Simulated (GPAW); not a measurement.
# Cu2O (Cuprite) (Pn-3m) in GPAW: a series of runs, part 2 of 3

GPAW 26.7.0.

## (4) Equation of state, RPBE+D4

Contents of run.py:

```python
from ase.calculators.mixing import SumCalculator
from ase.eos import EquationOfState
from ase.io import Trajectory, read
from ase.units import GPa
from dftd4.ase import DFTD4
from gpaw import GPAW, PW

atoms = read('POSCAR')

traj = Trajectory('eos.traj', 'w')
volumes, energies = [], []
for x in [0.94, 0.96, 0.98, 1.0, 1.02, 1.04, 1.06]:
    a = atoms.copy()
    a.set_cell(atoms.cell * x**(1 / 3), scale_atoms=True)
    calc = GPAW(mode=PW(800),
                xc='RPBE',
                kpts={'size': (5, 5, 5), 'gamma': True},
                occupations={'name': 'fermi-dirac', 'width': 0.05},
                nbands=51,
                convergence={'density': 1e-05, 'energy': 1e-05},
                maxiter=150,
                txt=f'eos-{x:.2f}.txt')
    a.calc = SumCalculator([calc, DFTD4(method='rpbe')])
    energies.append(a.get_potential_energy())
    volumes.append(a.get_volume())
    p = -a.get_stress()[:3].mean() / GPa
    calc.write(f'eos-{x:.2f}.gpw')
    traj.write(a)
    print(f'{x:.2f} {volumes[-1]:10.4f} A^3 {energies[-1]:14.6f} eV {p:9.3f} GPa', flush=True)

v0, e0, B = EquationOfState(volumes, energies, eos='birchmurnaghan').fit()
print(f'V0 = {v0:.4f} A^3, E0 = {e0:.6f} eV, B0 = {B / GPa:.2f} GPa')
```

Contents of POSCAR:

```
Cu2O
1.0
    4.2600000000      0.0000000000      0.0000000000
    0.0000000000      4.2600000000      0.0000000000
    0.0000000000      0.0000000000      4.2600000000
Cu O
4 2
Direct
    0.7500000000      0.2500000000      0.7500000000
    0.7500000000      0.7500000000      0.2500000000
    0.2500000000      0.7500000000      0.7500000000
    0.2500000000      0.2500000000      0.2500000000
    0.5000000000      0.5000000000      0.5000000000
    0.0000000000      0.0000000000      0.0000000000
```

Potentials or basis: the program's PAW data sets (release 1.2.1) made for this functional, pw.

Run with:

```console
$ OMP_NUM_THREADS=1 python run.py
```

The program printed:

```text
__  _  _
 | _ |_)|_||  |
 |__||  | ||/\| - 26.7.0

Input parameters:
  mode=PW(ecut=800.0),
  convergence={'density': 1e-05, 'energy': 1e-05},
  kpts=MonkhorstPack(size=(5, 5, 5), gamma=True),
  maxiter=150,
  nbands=51,
  occupations=Occupations(name='fermi-dirac', width=0.05),
  xc=XC(name='RPBE')

Diagonalizing LCAO Hamiltonian
Converting LCAO to pw mode
    .---------.
   /|         |
  / | Cu      |
 *  |         |
 |  |  O CuCu |
 |  .---------.
 | /Cu       /
 |/         /
 O---------*

Atoms  # Å, Bohr magnetons
|   | symbol |        x |        y |        z |    initial magnetic moments |
|---|--------|----------|----------|----------|-----------------------------|
| 0 |     Cu | 3.129778 | 1.043259 | 3.129778 | ( 0.0000,  0.0000,  0.0000) |
| 1 |     Cu | 3.129778 | 3.129778 | 1.043259 | ( 0.0000,  0.0000,  0.0000) |
| 2 |     Cu | 1.043259 | 3.129778 | 3.129778 | ( 0.0000,  0.0000,  0.0000) |
| 3 |     Cu | 1.043259 | 1.043259 | 1.043259 | ( 0.0000,  0.0000,  0.0000) |
| 4 |      O | 2.086518 | 2.086518 | 2.086518 | ( 0.0000,  0.0000,  0.0000) |
| 5 |      O | 0.000000 | 0.000000 | 0.000000 | ( 0.0000,  0.0000,  0.0000) |

Unit cell  # Å
| periodic |        x |        y |        z |  lengths |    angles |
|----------|----------|----------|----------|----------|-----------|
|      yes | 4.173037 | 0.000000 | 0.000000 | 4.173037 | 90.000000 |
|      yes | 0.000000 | 4.173037 | 0.000000 | 4.173037 | 90.000000 |
|      yes | 0.000000 | 0.000000 | 4.173037 | 4.173037 | 90.000000 |

Number of symmetries: 24
Symmetry operations  # r_c * U_cc + t_c -> r_c
|    | kind |            matrix            |
|----|------|------------------------------|
|  0 |  E   |  1, 0, 0,  0, 1, 0,  0, 0, 1 |
|  1 |  σ   |  1, 0, 0,  0, 0, 1,  0, 1, 0 |
|  2 |  σ   |  1, 0, 0,  0, 0,-1,  0,-1, 0 |
|  3 |  C2  |  1, 0, 0,  0,-1, 0,  0, 0,-1 |
|  4 |  σ   |  0, 1, 0,  1, 0, 0,  0, 0, 1 |
|  5 |  C3  |  0, 1, 0,  0, 0, 1,  1, 0, 0 |
|  6 |  C3  |  0, 1, 0,  0, 0,-1, -1, 0, 0 |
|  7 |  S4  |  0, 1, 0, -1, 0, 0,  0, 0,-1 |
|  8 |  C3  |  0, 0, 1,  1, 0, 0,  0, 1, 0 |
|  9 |  σ   |  0, 0, 1,  0, 1, 0,  1, 0, 0 |
| 10 |  S4  |  0, 0, 1,  0,-1, 0, -1, 0, 0 |
| 11 |  C3  |  0, 0, 1, -1, 0, 0,  0,-1, 0 |
| 12 |  C3  |  0, 0,-1,  1, 0, 0,  0,-1, 0 |
| 13 |  σ   |  0, 0,-1,  0, 1, 0, -1, 0, 0 |
| 14 |  S4  |  0, 0,-1,  0,-1, 0,  1, 0, 0 |
| 15 |  C3  |  0, 0,-1, -1, 0, 0,  0, 1, 0 |
| 16 |  S4  |  0,-1, 0,  1, 0, 0,  0, 0,-1 |
| 17 |  C3  |  0,-1, 0,  0, 0, 1, -1, 0, 0 |
| 18 |  C3  |  0,-1, 0,  0, 0,-1,  1, 0, 0 |
| 19 |  σ   |  0,-1, 0, -1, 0, 0,  0, 0, 1 |
| 20 |  C2  | -1, 0, 0,  0, 1, 0,  0, 0,-1 |
| 21 |  S4  | -1, 0, 0,  0, 0, 1,  0,-1, 0 |
| 22 |  S4  | -1, 0, 0,  0, 0,-1,  0, 1, 0 |
| 23 |  C2  | -1, 0, 0,  0,-1, 0,  0, 0, 1 |

BZ-sampling:
  Number of BZ points: 125
  Number of IBZ points: 10

  Monkhorst-Pack size: [5, 5, 5]
  Monkhorst-Pack shift: [0, 0, 0]

K-points  # in reciprocal-cell coordinates
|   |                                coordinates |     weight |
|---|--------------------------------------------|------------|
| 0 | (  0.00000000,   0.00000000,   0.00000000) | 0.00800000 |
| 1 | (  0.20000000,   0.00000000,   0.00000000) | 0.04800000 |
| 2 | (  0.20000000,   0.20000000,   0.00000000) | 0.09600000 |
| 3 | (  0.20000000,   0.20000000,   0.20000000) | 0.06400000 |
| 4 | (  0.40000000,   0.00000000,   0.00000000) | 0.04800000 |
| 5 | (  0.40000000,   0.20000000,   0.00000000) | 0.19200000 |
| 6 | (  0.40000000,   0.20000000,   0.20000000) | 0.19200000 |
| 7 | (  0.40000000,   0.40000000,   0.00000000) | 0.09600000 |
| 8 | (  0.40000000,   0.40000000,   0.20000000) | 0.19200000 |
| 9 | (  0.40000000,   0.40000000,   0.40000000) | 0.06400000 |

Plane wave coefficients: 3759
Cutoff: 800.0 eV

Spin-components: 1 (collinear spins)
Bands:           51
Projectors:      34
Spin-degeneracy: 2
Datatype:        complex128

Parallelization:
  kpt:    1
  domain: 1
  band:   1

Density:
  Valence electrons: 56.0
  Components: 1
  Grid points: [28 28 28]
  Charge: 0.0  # |e|

Potential:
  Grid points: [28 28 28]

species:
  Cu:
    name:    Copper
    Z:       29.0
    valence: 11
    core:    18
    charge:  0.0  # [|e|]
    compensation charges:
      type: gauss
      rc: 0.33  # [Å]
      lmax: 2
    cutoffs:
      filter: 2.06  # [Å]
      core: 2.43  # [Å]
    projectors
    | kind |    occ | energy [eV] | rcut [Å] |
    |------|--------|-------------|----------|
    |   4s |  1.000 |      -4.495 |    1.164 |
    |   4p |  0.000 |      -0.718 |    1.164 |
    |   3d | 10.000 |      -4.953 |    1.058 |
    |    s |        |      22.716 |    1.164 |
    |    p |        |      26.494 |    1.164 |
    |    d |        |      22.259 |    1.058 |

    Using partial waves for Cu as LCAO basis

  O:
    name:    Oxygen
    Z:       8.0
    valence: 6
    core:    2
    charge:  0.0  # [|e|]
    compensation charges:
      type: gauss
      rc: 0.21  # [Å]
      lmax: 2
    cutoffs:
      filter: 1.17  # [Å]
      core: 0.83  # [Å]
    projectors
    | kind |    occ | energy [eV] | rcut [Å] |
    |------|--------|-------------|----------|
    |   2s |  2.000 |     -24.041 |    0.688 |
    |   2p |  4.000 |      -8.984 |    0.598 |
    |    s |        |       3.170 |    0.688 |
    |    p |        |      18.228 |    0.598 |
    |    d |        |       0.000 |    0.619 |

    Using partial waves for O as LCAO basis

Reference energy: -184194.475810  # eV

eigensolver:
  PPCG
  Converge bands: occupied
  niter=2

density mixing:
  MSR1-Mixer
  Pratt-step length: 0.05
  Maximum mixing coefficient: 0.75
  Old densities: 10
  SVD Regularization: 0.005
  Good broyden scale: 1.0
  Trust region scale: 1.0
  Backstep threshold: 4.0
  History deletion threshold: 6.0
  Fourier metric: weight=20.0, sigma=0.015

occupation numbers:
  Fermi-Dirac:
    width: 0.0500  # eV

poisson solver:
  ecut: 6400.0  # eV

xc functional:
  name: RPBE with 2 nearest neighbor stencil

convergence criteria:
- Maximum integral of absolute [dens]ity change: 1e-05 electrons / valence electron
- Maximum [total energy] change in last 3 cyles: 1e-05 eV / valence electron
- Maximum integral of absolute [eigenst]ate change: 4e-08 eV^2 / valence electron
maximum number of iterations: 150

SCF iterations
|iter     | |      energy | eigst |  dens |
|---------|-|-------------|-------|-------|
|iter:   1| |  -30.330650 | +0.44 |       |
|iter:   2| |  -28.006706 | -1.54 | -0.97 |
|iter:   3| |  -24.327276 | -1.14 | -1.08 |
|iter:   4| |  -24.262941 | -2.88 | -1.71 |
|iter:   5| |  -24.247338 | -3.39 | -1.89 |
|iter:   6| |  -24.247214 | -4.05 | -2.37 |
|iter:   7| |  -24.247285c| -5.68 | -3.15 |
|iter:   8| |  -24.247314c| -5.78 | -3.64 |
|iter:   9| |  -24.247304c| -6.33 | -3.96 |
|iter:  10| |  -24.247304c| -8.28c| -4.47 |
|iter:  11| |  -24.247304c| -8.09c| -4.62 |
|iter:  12| |  -24.247304c| -9.52c| -5.76c|

Converged in 12 steps
Energy contributions relative to reference atoms: (reference = -184194.475810)

Energy contributions:
  Kinetic:           6.083354
  Coulomb:         -12.772693
  Zero:              0.795190
  External:          0.000000
  Xc:              -18.353141
  Entropy:          -0.000028
  Spinorbit:         0.000000
  ----------------------------
  Free energy:     -24.247318
  Extrapolated:    -24.247304

dipole moment: (-11.701727, -11.701727, -11.701727)  # |e|*Ang

Fermi level: 6.665
Eigenvalues  # (at kpt = [0.000, 0.000, 0.000])
| band index |      eig [eV] | occ [0-2] |
|------------|---------------|-----------|
|          0 |       -14.458 |     2.000 |
|        ... |               |           |
|         20 |         4.327 |     2.000 |
|         21 |         4.327 |     2.000 |
|         22 |         4.539 |     2.000 |
|         23 |         4.539 |     2.000 |
|         24 |         4.539 |     2.000 |
|         25 |         6.279 |     1.999 |
[... 8 lines left out ...]
|         34 |        15.820 |     0.000 |
|         35 |        15.820 |     0.000 |
|        ... |               |           |
|         50 |        30.363 |     0.000 |

Gap: 0.695 eV
Transition (v -> c):
  (s=0, k=0, n=27, [0.00, 0.00, 0.00]) -> (s=0, k=0, n=28, [0.00, 0.00, 0.00])
No difference between direct/indirect transitions

Stress tensor  # eV/Ang^3
|         x |         y |         z |
|-----------|-----------|-----------|
| -0.127328 |  0.000000 |  0.000000 |
|  0.000000 | -0.127328 | -0.000000 |
|  0.000000 | -0.000000 | -0.127328 |

# Writing to eos-0.94.gpw (mode='')
```

Results:

| Property | Result |
| --- | --- |
| Equilibrium volume | 13.19 Å³/atom |
| Bulk modulus | 117 GPa |
| Pressure derivative of the bulk modulus | 4.6 |

Energy against volume, from the lowest point:
```csv
volume (Å³/atom),energy (meV/atom)
12.112,38.00
12.369,21.18
12.627,9.62
12.885,2.70
13.142,0.00
13.400,1.13
13.658,5.53
```

Caveat: with these Cu and Au data sets, volumes or pressures lay over 1.5 % or 2 GPa off other programs in two to four cells of ten; the run has no spin polarisation.

## (5) Equation of state, vdW-DF2

Contents of run.py:

```python
from ase.eos import EquationOfState
from ase.io import Trajectory, read
from ase.units import GPa
from gpaw import GPAW, PW

atoms = read('POSCAR')

traj = Trajectory('eos.traj', 'w')
volumes, energies = [], []
for x in [0.94, 0.96, 0.98, 1.0, 1.02, 1.04, 1.06]:
    a = atoms.copy()
    a.set_cell(atoms.cell * x**(1 / 3), scale_atoms=True)
    calc = GPAW(mode=PW(800),
                xc={'name': 'vdW-DF2', 'backend': 'libvdwxc'},
                kpts={'size': (5, 5, 5), 'gamma': True},
                occupations={'name': 'fermi-dirac', 'width': 0.05},
                nbands=51,
                convergence={'density': 1e-05, 'energy': 1e-05},
                maxiter=150,
                txt=f'eos-{x:.2f}.txt')
    a.calc = calc
    energies.append(a.get_potential_energy(force_consistent=True))
    volumes.append(a.get_volume())
    calc.write(f'eos-{x:.2f}.gpw')
    traj.write(a)
    print(f'{x:.2f} {volumes[-1]:10.4f} A^3 {energies[-1]:14.6f} eV', flush=True)

v0, e0, B = EquationOfState(volumes, energies, eos='birchmurnaghan').fit()
print(f'V0 = {v0:.4f} A^3, E0 = {e0:.6f} eV, B0 = {B / GPa:.2f} GPa')
```

POSCAR is that of step 4.

Potentials or basis: GPAW PAW data sets (gpaw-data 1.2.1), pw.

Run with:

```console
$ OMP_NUM_THREADS=1 python run.py
```

The program printed:

```text
__  _  _
 | _ |_)|_||  |
 |__||  | ||/\| - 26.7.0

Input parameters:
  mode=PW(ecut=800.0),
  convergence={'density': 1e-05, 'energy': 1e-05},
  kpts=MonkhorstPack(size=(5, 5, 5), gamma=True),
  maxiter=150,
  nbands=51,
  occupations=Occupations(name='fermi-dirac', width=0.05),
  xc=XC(name='vdW-DF2', backend='libvdwxc')

Diagonalizing LCAO Hamiltonian
Converting LCAO to pw mode
    .---------.
   /|         |
  / | Cu      |
 *  |         |
 |  |  O CuCu |
 |  .---------.
 | /Cu       /
 |/         /
 O---------*

Atoms  # Å, Bohr magnetons
|   | symbol |        x |        y |        z |    initial magnetic moments |
|---|--------|----------|----------|----------|-----------------------------|
| 0 |     Cu | 3.129778 | 1.043259 | 3.129778 | ( 0.0000,  0.0000,  0.0000) |
| 1 |     Cu | 3.129778 | 3.129778 | 1.043259 | ( 0.0000,  0.0000,  0.0000) |
| 2 |     Cu | 1.043259 | 3.129778 | 3.129778 | ( 0.0000,  0.0000,  0.0000) |
| 3 |     Cu | 1.043259 | 1.043259 | 1.043259 | ( 0.0000,  0.0000,  0.0000) |
| 4 |      O | 2.086518 | 2.086518 | 2.086518 | ( 0.0000,  0.0000,  0.0000) |
| 5 |      O | 0.000000 | 0.000000 | 0.000000 | ( 0.0000,  0.0000,  0.0000) |

Unit cell  # Å
| periodic |        x |        y |        z |  lengths |    angles |
|----------|----------|----------|----------|----------|-----------|
|      yes | 4.173037 | 0.000000 | 0.000000 | 4.173037 | 90.000000 |
|      yes | 0.000000 | 4.173037 | 0.000000 | 4.173037 | 90.000000 |
|      yes | 0.000000 | 0.000000 | 4.173037 | 4.173037 | 90.000000 |

Number of symmetries: 24
Symmetry operations  # r_c * U_cc + t_c -> r_c
|    | kind |            matrix            |
|----|------|------------------------------|
|  0 |  E   |  1, 0, 0,  0, 1, 0,  0, 0, 1 |
|  1 |  σ   |  1, 0, 0,  0, 0, 1,  0, 1, 0 |
|  2 |  σ   |  1, 0, 0,  0, 0,-1,  0,-1, 0 |
|  3 |  C2  |  1, 0, 0,  0,-1, 0,  0, 0,-1 |
|  4 |  σ   |  0, 1, 0,  1, 0, 0,  0, 0, 1 |
|  5 |  C3  |  0, 1, 0,  0, 0, 1,  1, 0, 0 |
|  6 |  C3  |  0, 1, 0,  0, 0,-1, -1, 0, 0 |
|  7 |  S4  |  0, 1, 0, -1, 0, 0,  0, 0,-1 |
|  8 |  C3  |  0, 0, 1,  1, 0, 0,  0, 1, 0 |
|  9 |  σ   |  0, 0, 1,  0, 1, 0,  1, 0, 0 |
| 10 |  S4  |  0, 0, 1,  0,-1, 0, -1, 0, 0 |
| 11 |  C3  |  0, 0, 1, -1, 0, 0,  0,-1, 0 |
| 12 |  C3  |  0, 0,-1,  1, 0, 0,  0,-1, 0 |
| 13 |  σ   |  0, 0,-1,  0, 1, 0, -1, 0, 0 |
| 14 |  S4  |  0, 0,-1,  0,-1, 0,  1, 0, 0 |
| 15 |  C3  |  0, 0,-1, -1, 0, 0,  0, 1, 0 |
| 16 |  S4  |  0,-1, 0,  1, 0, 0,  0, 0,-1 |
| 17 |  C3  |  0,-1, 0,  0, 0, 1, -1, 0, 0 |
| 18 |  C3  |  0,-1, 0,  0, 0,-1,  1, 0, 0 |
| 19 |  σ   |  0,-1, 0, -1, 0, 0,  0, 0, 1 |
| 20 |  C2  | -1, 0, 0,  0, 1, 0,  0, 0,-1 |
| 21 |  S4  | -1, 0, 0,  0, 0, 1,  0,-1, 0 |
[... 84 lines left out ...]
      filter: 1.17  # [Å]
      core: 0.83  # [Å]
    projectors
    | kind |    occ | energy [eV] | rcut [Å] |
    |------|--------|-------------|----------|
    |   2s |  2.000 |     -23.961 |    0.688 |
    |   2p |  4.000 |      -9.029 |    0.598 |
    |    s |        |       3.251 |    0.688 |
    |    p |        |      18.182 |    0.598 |
    |    d |        |       0.000 |    0.619 |

    Using partial waves for O as LCAO basis

Reference energy: -184167.511967  # eV

eigensolver:
  PPCG
  Converge bands: occupied
  niter=2

density mixing:
  MSR1-Mixer
  Pratt-step length: 0.05
  Maximum mixing coefficient: 0.75
  Old densities: 10
  SVD Regularization: 0.005
  Good broyden scale: 1.0
  Trust region scale: 1.0
  Backstep threshold: 4.0
  History deletion threshold: 6.0
  Fourier metric: weight=20.0, sigma=0.015

occupation numbers:
  Fermi-Dirac:
    width: 0.0500  # eV

poisson solver:
  ecut: 6400.0  # eV

xc functional:
  name: vdW-DF2 with libvdwxc
  Mode: serial
  Semilocal: GGA_X_RPW86+LDA_C_PW with 2 nearest neighbor stencil
  Local blocksize: 56 x 56 x 56
  PAW datasets: PBE

convergence criteria:
- Maximum integral of absolute [dens]ity change: 1e-05 electrons / valence electron
- Maximum [total energy] change in last 3 cyles: 1e-05 eV / valence electron
- Maximum integral of absolute [eigenst]ate change: 4e-08 eV^2 / valence electron
maximum number of iterations: 150

SCF iterations
|iter     | |      energy | eigst |  dens |
|---------|-|-------------|-------|-------|
|iter:   1| | -299.630924 | +0.50 |       |
|iter:   2| | -297.287469 | -1.43 | -1.00 |
|iter:   3| | -293.137133 | -1.12 | -1.09 |
|iter:   4| | -293.047746 | -2.71 | -1.74 |
|iter:   5| | -292.995435 | -2.85 | -1.91 |
|iter:   6| | -292.993344 | -3.83 | -2.55 |
|iter:   7| | -292.993337 | -5.18 | -3.16 |
|iter:   8| | -292.993383c| -5.30 | -3.48 |
|iter:   9| | -292.993380c| -6.36 | -3.98 |
|iter:  10| | -292.993381c| -7.27 | -4.37 |
|iter:  11| | -292.993382c| -7.44c| -4.71 |
|iter:  12| | -292.993382c| -8.29c| -5.64c|

Converged in 12 steps
Energy contributions relative to reference atoms: (reference = -184167.511967)

Energy contributions:
  Kinetic:          36.225675
  Coulomb:         -37.963879
  Zero:              0.243112
  External:          0.000000
  Xc:             -291.498287
  Entropy:          -0.000004
  Spinorbit:         0.000000
  ----------------------------
  Free energy:    -292.993384
  Extrapolated:   -292.993382

dipole moment: (-11.658572, -11.658572, -11.658572)  # |e|*Ang

Fermi level: 6.514
Eigenvalues  # (at kpt = [0.000, 0.000, 0.000])
| band index |      eig [eV] | occ [0-2] |
|------------|---------------|-----------|
|          0 |       -14.337 |     2.000 |
|        ... |               |           |
|         20 |         4.069 |     2.000 |
|         21 |         4.069 |     2.000 |
|         22 |         4.271 |     2.000 |
|         23 |         4.271 |     2.000 |
|         24 |         4.271 |     2.000 |
|         25 |         6.021 |     2.000 |
[... 8 lines left out ...]
|         34 |        15.646 |     0.000 |
|         35 |        15.646 |     0.000 |
|        ... |               |           |
|         50 |        30.487 |     0.000 |

Gap: 0.909 eV
Transition (v -> c):
  (s=0, k=0, n=27, [0.00, 0.00, 0.00]) -> (s=0, k=0, n=28, [0.00, 0.00, 0.00])
No difference between direct/indirect transitions
# Writing to eos-0.94.gpw (mode='')
```

stdout:

```text
0.94    72.6702 A^3    -292.993384 eV
0.96    74.2164 A^3    -293.230682 eV
0.98    75.7626 A^3    -293.429185 eV
1.00    77.3088 A^3    -293.593182 eV
1.02    78.8550 A^3    -293.725637 eV
1.04    80.4011 A^3    -293.832562 eV
1.06    81.9473 A^3    -293.911650 eV
<dir> UserWarning: The minimum volume of your fit is not in your volumes.  You may not have a minimum in your dataset!
  warnings.warn(
V0 = 87.6271 A^3, E0 = -294.029976 eV, B0 = 90.05 GPa
```

eos-0.98.txt:

```text
SCF iterations
|iter     | |      energy | eigst |  dens |
|---------|-|-------------|-------|-------|
|iter:   1| | -299.937074 | +0.47 |       |
|iter:   2| | -297.571213 | -1.44 | -1.00 |
|iter:   3| | -293.542316 | -1.14 | -1.10 |
|iter:   4| | -293.475767 | -2.81 | -1.74 |
[... 34 lines left out ...]
|         22 |         3.841 |     2.000 |
|         23 |         3.841 |     2.000 |
|         24 |         3.841 |     2.000 |
|         25 |         5.485 |     2.000 |
[... 8 lines left out ...]
|         34 |        14.968 |     0.000 |
|         35 |        14.968 |     0.000 |
|        ... |               |           |
|         50 |        29.430 |     0.000 |

Gap: 0.800 eV
Transition (v -> c):
  (s=0, k=0, n=27, [0.00, 0.00, 0.00]) -> (s=0, k=0, n=28, [0.00, 0.00, 0.00])
No difference between direct/indirect transitions
# Writing to eos-0.98.gpw (mode='')
```

Results:

```yaml
Equilibrium_volume: "14.60 Å³/atom (rough: see the caveat)"
Bulk_modulus: 90 GPa (rough)
```

Energy against volume, from the lowest point:
```
volume (Å³/atom)  energy (meV/atom)
          12.112             153.04
          12.369             113.49
          12.627              80.41
          12.885              53.08
          13.142              31.00
          13.400              13.18
          13.658               0.00
```

Caveat: with these Cu and Au data sets, volumes or pressures lay over 1.5 % or 2 GPa off other programs in two to four cells of ten; the minimum lies near or beyond the end of the volumes run; the PAW data sets were made with another functional, which shifts forces and pressure a little; the run has no spin polarisation.

(Part 2 of 3 ends here.)
